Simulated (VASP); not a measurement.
# Cs2SnBr6 (Fm-3m) in VASP: electric field gradients with PBEsol

Aim: the electric field gradients of Cs2SnBr6 with PBEsol.

Everything below comes from runs of VASP 6.6.1. Logs are shortened: lines on timing, memory, paths and dates and some standing lists are left out, and cuts for length are marked.

## 1. The crystal as given

The structure is cubic, space group Fm-3m (No. 225). The conventional cell has a = 10.986 Å, b = 10.986 Å, c = 10.986 Å, α = 90.00°, β = 90.00°, γ = 90.00°. Cs (site symmetry -43m) has 12 Br at 3.89 Å as nearest neighbours. Sn (site symmetry m-3m) is surrounded by 6 Br at 2.63 Å. Br (site symmetry 4mm) has 1 Sn at 2.63 Å as nearest neighbours.

The cell is a database's computed one.

## 2. Electric field gradients, PBEsol

The input, INCAR:

```
SYSTEM = Cs2SnBr6
  ALGO = Fast
  EDIFF = 1E-8
  ENCUT = 520
  GGA = PS
  ISIF = 2
  ISMEAR = -1
  LASPH = .TRUE.
  LCHARG = .FALSE.
  LEFG = .TRUE.
  LREAL = .FALSE.
  LWAVE = .FALSE.
  NBANDS = 47
  NELM = 100
  PREC = Accurate
  SIGMA = 0.02
```

The input, KPOINTS:

```
k-points
0
G
  5 5 5
  0 0 0
```

The input, POSCAR:

```
Cs2SnBr6
1.0
    0.0000000000      5.4931416073      5.4931416073
    5.4931416073      0.0000000000      5.4931416073
    5.4931416073      5.4931416073      0.0000000000
Cs Sn Br
2 1 6
Direct
    0.7500000000      0.7500000000      0.7500000000
    0.2500000000      0.2500000000      0.2500000000
    0.0000000000      0.0000000000      0.0000000000
    0.2393516100      0.2393516100      0.7606483900
    0.7606483900      0.7606483900      0.2393516100
    0.7606483900      0.2393516100      0.2393516100
    0.2393516100      0.7606483900      0.2393516100
    0.2393516100      0.7606483900      0.7606483900
    0.7606483900      0.2393516100      0.7606483900
```

Potentials or basis: VASP PAW PBE potentials, release 64 (Cs_sv, Sn_d, Br).

On the command line:

```bash
> cat potpaw_PBE.64/Cs_sv/POTCAR potpaw_PBE.64/Sn_d/POTCAR potpaw_PBE.64/Br/POTCAR > POTCAR
> mpirun -np 1 vasp_std > vasp.out
```

OUTCAR:

```text
SYSTEM = Cs2SnBr6
   EDIFF = 1E-8
   ENCUT = 520
   GGA = PS
   ISIF = 2
   ISMEAR = -1
   LASPH = .TRUE.
   LREAL = .FALSE.
   NELM = 100
   PREC = Accurate

 ion  position               nearest neighbor table
   1  0.750  0.750  0.750-
   2  0.250  0.250  0.250-
   3  0.000  0.000  0.000-   4 2.63   5 2.63   6 2.63   7 2.63   8 2.63   9 2.63
   4  0.239  0.239  0.761-   3 2.63
   5  0.761  0.761  0.239-   3 2.63
   6  0.761  0.239  0.239-   3 2.63
   7  0.239  0.761  0.239-   3 2.63
   8  0.239  0.761  0.761-   3 2.63
   9  0.761  0.239  0.761-   3 2.63

  LATTYP: Found a face centered cubic cell.
 ALAT       =    10.9862832146

  Lattice vectors:

 A1 = (   0.0000000000,   5.4931416073,   5.4931416073)
 A2 = (   5.4931416073,   0.0000000000,   5.4931416073)
 A3 = (   5.4931416073,   5.4931416073,   0.0000000000)

Analysis of symmetry for initial positions (statically):
=====================================================================
 Subroutine PRICEL returns:
 Original cell was already a primitive cell.

 Routine SETGRP: Setting up the symmetry group for a
 face centered cubic supercell.

 Subroutine GETGRP returns: Found 48 space group operations
 (whereof 48 operations were pure point group operations)
 out of a pool of 48 trial point group operations.

The static configuration has the point symmetry O_h .

Analysis of symmetry for dynamics (positions and initial velocities):
=====================================================================
 Subroutine PRICEL returns:
 Original cell was already a primitive cell.

 Routine SETGRP: Setting up the symmetry group for a
 face centered cubic supercell.

 Subroutine GETGRP returns: Found 48 space group operations
 (whereof 48 operations were pure point group operations)
 out of a pool of 48 trial point group operations.

The dynamic configuration has the point symmetry O_h .

 Subroutine INISYM returns: Found 48 space group operations
 (whereof 48 operations are pure point group operations),
 and found     1 'primitive' translations

----------------------------------------------------------------------------------------

                                     Primitive cell

  volume of cell :     331.5068

  direct lattice vectors                    reciprocal lattice vectors
     0.000000000  5.493141607  5.493141607    -0.091022594  0.091022594  0.091022594
     5.493141607  0.000000000  5.493141607     0.091022594 -0.091022594  0.091022594
     5.493141607  5.493141607  0.000000000     0.091022594  0.091022594 -0.091022594

  length of vectors
     7.768475361  7.768475361  7.768475361     0.157655758  0.157655758  0.157655758

  position of ions in fractional coordinates (direct lattice)
     0.750000000  0.750000000  0.750000000
     0.250000000  0.250000000  0.250000000
     0.000000000  0.000000000  0.000000000
     0.239351610  0.239351610  0.760648390
     0.760648390  0.760648390  0.239351610
     0.760648390  0.239351610  0.239351610
     0.239351610  0.760648390  0.239351610
     0.239351610  0.760648390  0.760648390
     0.760648390  0.239351610  0.760648390

  ion indices of the primitive-cell ions
   primitive index   ion index
                 1           1
                 2           2
                 3           3
                 4           4
                 5           5
                 6           6
                 7           7
                 8           8
                 9           9

----------------------------------------------------------------------------------------

 KPOINTS: k-points

Automatic generation of k-mesh.
[... 56 lines left out ...]
   NFREE  =      0    steps in history (QN), initial steepest desc. (CG)
   ISIF   =      2    stress and relaxation
   ISYM   =      2    0-nonsym 1-usesym 2-fastsym
   POTIM  = 0.5000    time-step for ionic-motion
   TEBEG  =    0.0;   TEEND  =   0.0 temperature during run
   PSTRESS=    0.0 pullay stress
   NELECT =      74.0000    total number of electrons
   NUPDOWN=      -1.0000    fix difference up-down
   EMIN   =  10.00;   EMAX   =-10.00  energy-range for DOS
   EFERMI =   0.00;   METHOD = LEGACY
   ISMEAR =    -1;   SIGMA  =   0.02  broadening in eV -4-tet -1-fermi 0-gaus
   EFERMI_NEDOS =   21; number of points for ismear=-14 and -15
   IALGO  =     68    algorithm
   IMIX   =      4    mixing-type and parameters
     AMIX     =   0.40;   BMIX     =  1.00
     AMIX_MAG =   1.60;   BMIX_MAG =  1.00
  volume/ion in A,a.u.               =      36.83       248.57
  Fermi-wavevector in a.u.,A,eV,Ry     =   0.993088  1.876665 13.418402  0.986225
  Thomas-Fermi vector in A             =   2.124946
   LORBIT       =      0    0 simple, 1 ext, 2 COOP (PROOUT), +10 PAW based schemes
   GGA     = PS    functional components
   LHFCALC =     F    Hartree Fock is set to
   AEXX    =    0.0000 exact exchange contribution
   IVDW    =     0    specifies the selected vdW correction
   LEPSILON=     F    determine dielectric tensor
   LRPA    =     F    only Hartree local field effects (RPA)
 non-spin polarized calculation
 RMM-DIIS sequential band-by-band and
  energy-cutoff  :      520.00
  volume of cell :      331.51
 maximum number of plane-waves:      8969
 NGX is ok and might be reduce to    60
   NGX = 29   NGY = 29   NGZ = 29

 number of electron      73.9999993 magnetization

 Free energy of the ion-electron system (eV)
  ---------------------------------------------------
  ext. energy  EPLUGINS =         0.00000000
  ---------------------------------------------------
  free energy    TOTEN  =       -28.54252798 eV

  energy without entropy =      -28.54252798  energy(sigma->0) =      -28.54252798

 E-fermi :   0.2522     XC(G=0):  -8.1264

 val. band max:       -0.2068764413   @ k =   0.0000   0.0000   0.0000
 cond. band min:       1.1736041895   @ k =   0.0000   0.0000   0.0000
 fundamental gap:      1.3804806308
 Fermi energy:         0.2521686098

 k-point     1 :       0.0000    0.0000    0.0000
  band No.  band energies     occupation
      1     -20.9969      2.00000
      2     -20.9969      2.00000
      3     -20.8995      2.00000
      4     -20.8995      2.00000
      5     -20.8995      2.00000
      6     -19.6981      2.00000
[... 489 lines left out ...]
     46       7.0387      0.00000
     47       7.0602      0.00000

------------------------ aborting loop because EDIFF is reached ----------------------------------------

  FORCE on cell =-STRESS in cart. coord.  units (eV):
  Direction    XX          YY          ZZ          XY          YZ          ZX
  --------------------------------------------------------------------------------------
  -------------------------------------------------------------------------------------
  Total       -0.9975617     -0.9975617     -0.9975617     -0.0000000     -0.0000000      0.0000000
  in kB       -4.8212315     -4.8212315     -4.8212315     -0.0000000     -0.0000000      0.0000000
  external PRESSURE =      -4.8212315 kB  Pullay stress =       0.0000000 kB

 VOLUME and BASIS-vectors are now :
 -----------------------------------------------------------------------------
  energy-cutoff  :      520.00
  volume of cell :      331.51
      direct lattice vectors                 reciprocal lattice vectors
     0.000000000  5.493141607  5.493141607    -0.091022594  0.091022594  0.091022594
     5.493141607  0.000000000  5.493141607     0.091022594 -0.091022594  0.091022594
     5.493141607  5.493141607  0.000000000     0.091022594  0.091022594 -0.091022594

 POSITION                                       TOTAL-FORCE (eV/Angst)
 -----------------------------------------------------------------------------------
      8.23971      8.23971      8.23971        -0.000000     -0.000000      0.000000
      2.74657      2.74657      2.74657        -0.000000      0.000000      0.000000
      0.00000      0.00000      0.00000        -0.000000      0.000000      0.000000
      5.49314      5.49314      2.62958        -0.000000      0.000000     -0.015962
      5.49314      5.49314      8.35670        -0.000000      0.000000      0.015962
      2.62958      5.49314      5.49314        -0.015962      0.000000      0.000000
      5.49314      2.62958      5.49314        -0.000000     -0.015962      0.000000
      8.35670      5.49314      5.49314         0.015962      0.000000      0.000000
      5.49314      8.35670      5.49314        -0.000000      0.015962      0.000000
 -----------------------------------------------------------------------------------
    total drift:                               -0.000000     -0.000000     -0.000000

  FREE ENERGIE OF THE ION-ELECTRON SYSTEM (eV)
  ---------------------------------------------------
  free  energy   TOTEN  =       -28.5425279794 eV

  energy  without entropy=      -28.5425279794  energy(sigma->0) =      -28.54252798

 Electric field gradients (V/A^2)
---------------------------------------------------------------------
 ion       V_xx      V_yy      V_zz      V_xy      V_xz      V_yz
---------------------------------------------------------------------
   1       0.000     0.000     0.000     0.000     0.000     0.000
   2       0.000     0.000     0.000     0.000     0.000     0.000
   3      -0.000    -0.000     0.000     0.002     0.002     0.002
   4    -178.231  -178.231   356.461     0.000     0.000     0.000
   5    -178.231  -178.231   356.461     0.000     0.000     0.000
   6     356.461  -178.231  -178.231     0.000     0.000     0.000
   7    -178.231   356.461  -178.231     0.000     0.000     0.000
   8     356.461  -178.231  -178.231     0.000     0.000     0.000
   9    -178.231   356.461  -178.231     0.000     0.000     0.000
---------------------------------------------------------------------

 Electric field gradients after diagonalization (V/A^2)
 (convention: |V_zz| > |V_xx| > |V_yy|)
----------------------------------------------------------------------
 ion       V_xx      V_yy      V_zz     asymmetry (V_yy - V_xx)/ V_zz
----------------------------------------------------------------------
   1      -0.000    -0.000     0.001       0.000
   2      -0.000    -0.000     0.001       0.000
   3      -0.002    -0.002     0.004       0.000
   4    -178.231  -178.231   356.461       0.000
   5    -178.231  -178.231   356.461       0.000
   6    -178.231  -178.231   356.461       0.000
   7    -178.231  -178.231   356.461       0.000
   8    -178.231  -178.231   356.461       0.000
   9    -178.231  -178.231   356.461       0.000
----------------------------------------------------------------------

           NMR quadrupolar parameters

 Cq : quadrupolar parameter    Cq=e*Q*V_zz/h
 eta: asymmetry parameters     (V_yy - V_xx)/ V_zz
 Q  : nuclear electric quadrupole moment in mb (millibarn)
----------------------------------------------------------------------
 ion       Cq(MHz)       eta       Q (mb)
----------------------------------------------------------------------
   1       0.000       0.000       1.000
   2       0.000       0.000       1.000
   3       0.000       0.000       1.000
   4       0.862       0.000       1.000
   5       0.862       0.000       1.000
   6       0.862       0.000       1.000
   7       0.862       0.000       1.000
   8       0.862       0.000       1.000
   9       0.862       0.000       1.000
----------------------------------------------------------------------
```

Wall time 6.3 min (1 thread of Intel Xeon Platinum 8488C (Sapphire Rapids), shared host); peak memory 0.55 GiB.

What came out:

| Item | Value |
| --- | --- |
| Free energy | -28.5425 eV |
| Pressure | -0.5 GPa |
| Largest force | 0.016 eV/Å |
| Band gap on the k mesh | 1.38 eV, direct |

Forces on the atoms (eV/Å):
```
Cs   0.000  0.000  0.000
Cs   0.000  0.000  0.000
Sn   0.000  0.000  0.000
Br   0.000  0.000 -0.016
Br   0.000  0.000  0.016
Br  -0.016  0.000  0.000
Br   0.000 -0.016  0.000
Br   0.016  0.000  0.000
Br   0.000  0.016  0.000
```

Electric field gradients, principal values (V/Å²):
```csv
atom,Vxx,Vyy,Vzz
1 Cs,0.000,0.000,0.001
2 Cs,0.000,0.000,0.001
3 Sn,-0.002,-0.002,0.004
4 Br,-178.231,-178.231,356.461
5 Br,-178.231,-178.231,356.461
6 Br,-178.231,-178.231,356.461
7 Br,-178.231,-178.231,356.461
8 Br,-178.231,-178.231,356.461
9 Br,-178.231,-178.231,356.461
```

Caveat: the PAW data sets were made with another functional, which shifts forces and pressure a little; spin-orbit coupling is left out, which moves the levels of the heavy elements; an odd mesh through Γ misses points on the zone boundary, where band edges often lie.
